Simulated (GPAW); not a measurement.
A calculation with GPAW 26.7.0 of TaSe2 (ASE script, structure typed inline):

run.py

```python
from ase import Atoms
from ase.dft.bandgap import bandgap
from ase.io import write
from ase.units import GPa
from gpaw import GPAW, PW

atoms = Atoms(['Ta', 'Se', 'Se'],
              cell=[[3.5098476785, 0.0, 0.0],
                    [-1.7549238393, 3.039617253, 0.0],
                    [0.0, 0.0, 6.59959885]],
              scaled_positions=[[0.0, 0.0, 0.0],
                                [0.3333333333, 0.6666666667, 0.24660727],
                                [0.6666666667, 0.3333333333, 0.75339273]],
              pbc=True)

calc = GPAW(mode=PW(600),
            xc='PBE',
            kpts={'size': (9, 9, 4), 'gamma': True},
            occupations={'name': 'fermi-dirac', 'width': 0.05},
            nbands=25,
            convergence={'density': 1e-05, 'energy': 1e-05},
            maxiter=150,
            txt='gpaw.txt')
atoms.calc = calc
energy = atoms.get_potential_energy()
forces = atoms.get_forces()
stress = atoms.get_stress()
calc.write('gs.gpw')
write('result.traj', atoms)
print(f'Energy: {energy:.6f} eV')
print('Forces (eV/A):')
print(forces.round(4))
print('Stress (GPa):', (stress / GPa).round(3))
print('Fermi level:', round(calc.get_fermi_level(), 4), 'eV')
print(f'Gap: {bandgap(calc)[0]:.4f} eV, direct: {bandgap(calc, direct=True)[0]:.4f} eV')
```

Potentials or basis: GPAW PAW data sets (gpaw-data 1.2.1), pw.

Launch:

```console
$ OMP_NUM_THREADS=1 python run.py
```

The cell is a database's computed one.

Write the same calculation in another form: native input, Cartesian positions.

As run:

run.py

```python
from ase.io import read
from gpaw import PW
from gpaw.dft import DFT

atoms = read('TaSe2.xyz')

dft = DFT(atoms,
          mode=PW(600),
          xc='PBE',
          kpts={'size': (9, 9, 4), 'gamma': True},
          occupations={'name': 'fermi-dirac', 'width': 0.05},
          nbands=25,
          convergence={'density': 1e-05, 'energy': 1e-05},
          maxiter=150,
          txt='gpaw.txt')
print(f'Energy: {dft.calculate_energy():.6f} eV')
print('Forces (eV/A):')
print(dft.calculate_forces().round(4))
print('Stress (eV/A^3):', dft.calculate_stress().round(6))
dft.write_gpw_file('gs.gpw')
```

Contents of TaSe2.xyz:

```xyz
3
Lattice="3.5098476785 0.0000000000 0.0000000000 -1.7549238393 3.0396172530 0.0000000000 0.0000000000 0.0000000000 6.5995988500" Properties=species:S:1:pos:R:3 pbc="T T T"
Ta     0.0000000000      0.0000000000      0.0000000000
Se    -0.0000000002      2.0264115021      1.6275090555
Se     1.7549238394      1.0132057509      4.9720897945
```

Potentials or basis: GPAW PAW data sets (gpaw-data 1.2.1), pw.

Run with:

```sh
$ OMP_NUM_THREADS=1 python run.py
```

Both were run:

|  | ASE script, structure typed inline | native input, Cartesian positions |
| --- | --- | --- |
| Pressure | 1.4 GPa | 1.4 GPa |
| Largest force | 0.329 eV/Å | 0.329 eV/Å |
| Band gap on the k mesh | none (metal or under the smearing width) | none (metal or under the smearing width) |

Keys that steer only the numerical path or the files written may differ.

Caveat: this functional lacks dispersion, which binds the layers, so the pressure and a relaxed spacing across them are unreliable.

Cost: of two timed runs behind this (PBE single point; inputs of 3 atoms), the shorter took 25 s of wall time and the longer 27 s, on one thread of Intel Xeon 6975P-C (Granite Rapids). The hosts were shared with other jobs, which can slow a run.
